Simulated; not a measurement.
An 11-atom cell of In2Ge2O7 (C2/m) from a materials database at its r2SCAN geometry, run at 2 levels of theory. Calculated for a static, non-magnetic cell.

The r2SCAN input:
```yaml
crystal:
  lattice:
    - [3.3504614838, -4.4115341927, -0.0011634193]
    - [3.3504614838, 4.4115341927, -0.0011634193]
    - [-1.0662511487, 0.0, 4.8280170962]
  atoms:
    - { symbol: In, position: [0.30715407, 0.69284593, 0.0] }
    - { symbol: In, position: [0.69284593, 0.30715407, 0.0] }
    - { symbol: Ge, position: [0.7661739812, 0.7661739812, 0.5929513817] }
    - { symbol: Ge, position: [0.2338260188, 0.2338260188, 0.4070486183] }
    - { symbol: O, position: [0.4052901189, 0.0745375475, 0.2116161697] }
    - { symbol: O, position: [0.9254624525, 0.5947098811, 0.7883838303] }
    - { symbol: O, position: [0.5947098811, 0.9254624525, 0.7883838303] }
    - { symbol: O, position: [0.0745375475, 0.4052901189, 0.2116161697] }
    - { symbol: O, position: [0.0, 0.0, 0.5] }
    - { symbol: O, position: [0.4086543127, 0.4086543127, 0.7269450231] }
    - { symbol: O, position: [0.5913456873, 0.5913456873, 0.2730549769] }
kpoints:
  mp_grid: { grid: [6, 6, 6] }
  band_path:
    path:
      - [0.0, 0.0, 0.0]
      - [-0.5, 0.5, 0.0]
      - [-0.5, 0.5, 0.5]
      - [0.0, 0.0, 0.5]
      - [-0.5, 0.0, 0.5]
      - [-0.5, 0.0, 0.0]
    npoints: 1
hamiltonian:
  xc: r2scan
scf:
  occupations: { method: fixed }
  n_extra_bands: 6
output:
  forces: true
  stress: true
  eigenvalues: true
```

Main results, then, where recorded, the levels near the gap in eV from the Fermi energy (columns number the bands from 0), one row a point of the path (Γ, Y, M, A, L₂, V₂):
```
Crystal: 11 atoms, lattice volume = 142.712 Å³
Symmetry: 4 space group operations
Space group: C2/m (ITA 12)
```
```
Basis set: ecut = 500 eV, 3611 PW (Γ)
k-points: 68 of 216
SCF converged after 8 iterations
Free energy (F): -23811.542546 eV
Fermi energy:    6.073889 eV
--- Forces (eV/Å), atoms counted from 1 ---
  atom   1  In      0.00000    -0.00018      0.00000
  atom   2  In      0.00000      0.00018      0.00000
  atom   3  Ge    -0.00051      0.00000      0.00014
  atom   4  Ge      0.00051      0.00000    -0.00014
  atom   5  O       0.00011    -0.00038    -0.00042
  atom   6  O     -0.00011    -0.00038      0.00042
  atom   7  O     -0.00011      0.00038      0.00042
  atom   8  O       0.00011      0.00038    -0.00042
  atom   9  O       0.00000      0.00000      0.00000
  atom  10  O       0.00014      0.00000      0.00070
  atom  11  O     -0.00014      0.00000    -0.00070
--- Stress (GPa, compression-positive) ---
        0.014888       0.000000      -0.001955
        0.000000       0.014888       0.000000
       -0.001964       0.000000       0.013566
  P = ⅓ Tr σ = 0.0144 GPa (0.144 kbar)
```
```tsv
band_44	band_45	band_46	band_47	band_48	band_49	band_50
-0.524	-0.427	-0.385	0.000	2.747	7.341	8.249
-0.703	-0.516	-0.265	-0.230	5.964	6.398	7.036
-0.801	-0.428	-0.239	-0.139	5.536	5.992	6.721
-0.549	-0.256	-0.138	-0.102	5.131	6.150	7.579
-0.478	-0.424	-0.359	-0.271	5.949	6.009	6.821
-0.596	-0.439	-0.274	-0.135	5.315	5.692	7.704
```

The r2SCAN gap is direct at Γ: 2.75 eV.

HSE06. Against the first input these blocks differ (the band path and keys that only write files left aside):
```yaml
kpoints:
  mp_grid: { grid: [4, 4, 4] }
hamiltonian:
  xc: hse06
```

```
Basis set: ecut = 420 eV, 2793 PW (Γ)
k-points: 24 of 64
Exchange kernel: α = 0.2500, screened, ω = 0.2079 Å⁻¹, Wigner–Seitz truncation, v(0) = 1046.0085 eV·Å³, q-mesh 4×4×4
hybrid outer 1: dexx = +5.082e-2 eV, tail = 2.07e-4 eV
hybrid outer 2: dexx = +2.089e-6 eV, tail = 4.38e-8 eV, Δε = 2.66e-3 eV, ΔF = 9.45e-3 eV/Å
hybrid SCF converged: 2 outer / 12 inner (+3 warm-up)
Free energy (F): -23766.517152 eV
Fermi energy:    5.259498 eV
--- Forces (eV/Å), atoms counted from 1 ---
  atom   1  In      0.00000    -0.02274      0.00000
  atom   2  In      0.00000      0.02274      0.00000
  atom   3  Ge    -0.00185      0.00000      0.01048
  atom   4  Ge      0.00185      0.00000    -0.01048
  atom   5  O     -0.03941      0.05607    -0.01916
  atom   6  O       0.03941      0.05607      0.01916
  atom   7  O       0.03941    -0.05607      0.01916
  atom   8  O     -0.03941    -0.05607    -0.01916
  atom   9  O       0.00000      0.00000      0.00000
  atom  10  O     -0.01503      0.00000    -0.03568
  atom  11  O       0.01503      0.00000      0.03568
--- Stress (GPa, compression-positive) ---
       -0.699058       0.000000      -0.102732
        0.000000      -0.456767       0.000000
       -0.102732       0.000000      -0.183779
  P = ⅓ Tr σ = -0.4465 GPa (-4.465 kbar)
```
```tsv
band_44	band_45	band_46	band_47	band_48	band_49	band_50
-0.499	-0.403	-0.373	0.000	3.868	8.614	9.482
-0.634	-0.551	-0.271	-0.239	7.192	7.644	8.300
-0.803	-0.455	-0.280	-0.174	6.727	7.195	8.005
-0.546	-0.290	-0.169	-0.030	6.312	7.347	8.884
-0.515	-0.420	-0.348	-0.263	7.163	7.224	8.098
-0.581	-0.444	-0.282	-0.118	6.501	6.908	8.959
```

The HSE06 gap is direct at Γ: 3.87 eV. With the atoms held, the mean pressure is -0.4 GPa (compression positive). The stress of a hybrid is loosely converged here.

The hybrids run on coarser meshes, which limits their stresses and small splittings of levels.

Totals of different functionals can't be compared.

Spin-orbit coupling is left out.

Time and hardware: 5 timed runs behind this (inputs of 11 atoms) needed 5 to 76 s of wall time each (median 53 s), on one NVIDIA H100 GPU, with 2 threads of AMD EPYC 7R13 (Zen 3). Of these: r2SCAN single point, 5 s; r2SCAN relaxation, 53 s; HSE06 single point, 62 s. Each time covers all that its run computed. The hosts were shared, and the program was a development build.
